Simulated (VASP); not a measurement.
# GaSb: energy along a vibration (SMASS = -2)

GaSb, R3m (no. 160), 2 atoms in the cell. PBEsol, energy along a line of displacements; PAW potentials Sb, Ga (PBE set).

Mode: optical mode at Gamma along [111]; Step along the mode (Å): 0.01.

## Input

INCAR:
```
ALGO     = Normal         # electronic algorithm
EDIFF    = 1E-8           # SCF threshold, eV
ENCUT    = 300            # plane-wave cutoff, eV
GGA      = PS             # functional
IBRION   = 0              # ionic algorithm
ISMEAR   = 0              # smearing method
ISYM     = 0            
KPAR     = 2            
LASPH    = T              # aspherical terms in the spheres
LCHARG   = F              # write CHGCAR
LREAL    = F              # projectors in reciprocal space
LWAVE    = F              # write WAVECAR
NELMIN   = 4            
NSW      = 9              # ionic steps
POTIM    = 1              # step
PREC     = Accurate       # precision mode
SIGMA    = 0.03           # smearing width, eV
SMASS    = -2            
```

KPOINTS:
```
Automatic mesh
0
Gamma
  7 7 7
  0 0 0
```

POSCAR:
```
GaSb
1.0
    0.0000000000      3.0590000000      3.0590000000
    3.0590000000      0.0000000000      3.0590000000
    3.0590000000      3.0590000000      0.0000000000
Sb Ga
1 1
Direct
    0.2486255285      0.2486255285      0.2486255285
    0.0024002933      0.0024002933      0.0024002933

    0.0021022541   0.0021022541   0.0021022541
   -0.0036712486  -0.0036712486  -0.0036712486
```

Commands:
```
cat potpaw_PBE.64/Sb/POTCAR potpaw_PBE.64/Ga/POTCAR > POTCAR
mpirun -np 2 vasp_std > vasp.out
```

## Result

- Harmonic frequency (THz, negative if unstable): 6.48
- Force constant (eV/Å²): 7.63
- Cubic term (eV/Å³): -5.4
- Quartic term (eV/Å⁴): 36

Energy along the mode:

| Displacement (Å) | Energy (meV) |
|---|---|
| -0.040 | 6.604 |
| -0.030 | 3.666 |
| -0.020 | 1.604 |
| -0.010 | 0.391 |
| 0.000 | 0.000 |
| 0.010 | 0.364 |
| 0.020 | 1.451 |
| 0.030 | 3.255 |
| 0.040 | 5.780 |

OSZICAR:
```
N       E                     dE             d eps       ncg     rms          rms(c)
DAV:   1     0.112588198198E+02    0.11259E+02   -0.23892E+03  2752   0.535E+02
DAV:   2    -0.786169252020E+01   -0.19121E+02   -0.18603E+02  3768   0.779E+01
DAV:   3    -0.822023601402E+01   -0.35854E+00   -0.35854E+00  3496   0.135E+01
DAV:   4    -0.822186345172E+01   -0.16274E-02   -0.16274E-02  3952   0.110E+00
DAV:   5    -0.822186751933E+01   -0.40676E-05   -0.40675E-05  3504   0.417E-02    0.374E+00
DAV:   6    -0.815541354188E+01    0.66454E-01   -0.41214E-02  2952   0.113E+00    0.226E+00
DAV:   7    -0.812249107736E+01    0.32922E-01   -0.62045E-02  2992   0.152E+00    0.211E-01
DAV:   8    -0.812273058103E+01   -0.23950E-03   -0.30116E-03  2960   0.332E-01    0.977E-02
DAV:   9    -0.812291404563E+01   -0.18346E-03   -0.29164E-04  3712   0.122E-01    0.416E-02
DAV:  10    -0.812290652696E+01    0.75187E-05   -0.11083E-05  3184   0.182E-02    0.210E-02
DAV:  11    -0.812290877530E+01   -0.22483E-05   -0.68388E-06  3216   0.181E-02    0.415E-03
DAV:  12    -0.812290885237E+01   -0.77072E-07   -0.29217E-07  3640   0.307E-03    0.124E-03
[... left out ...]
      7 T=  1777. E= -.78983163E+01 F= -.81280614E+01 E0= -.81280201E+01  EK= 0.22975E+00 SP= 0.00E+00 SK= 0.00E+00
      8 T=  1777. E= -.78965127E+01 F= -.81262579E+01 E0= -.81262390E+01  EK= 0.22975E+00 SP= 0.00E+00 SK= 0.00E+00
[... last step whole ...]
       N       E                     dE             d eps       ncg     rms          rms(c)
DAV:   1    -0.812373274112E+01    0.25251E-02   -0.26635E-03  1608   0.297E-01    0.476E-04
DAV:   2    -0.812373278938E+01   -0.48261E-07   -0.13683E-08  2664   0.834E-04    0.294E-04
DAV:   3    -0.812373280818E+01   -0.18797E-07   -0.92494E-09  1496   0.535E-04    0.783E-05
DAV:   4    -0.812373280943E+01   -0.12517E-08   -0.10323E-09  1376   0.250E-04
      9 T=  1777. E= -.78939877E+01 F= -.81237328E+01 E0= -.81237284E+01  EK= 0.22975E+00 SP= 0.00E+00 SK= 0.00E+00
```

Limits: NELMIN = 4 forces that many electronic steps, so a loose EDIFF looks better here than it is.

VASP 6.6.1 took 23 s on 2 cores (Intel Xeon 6975P-C (Granite Rapids)), a shared host.
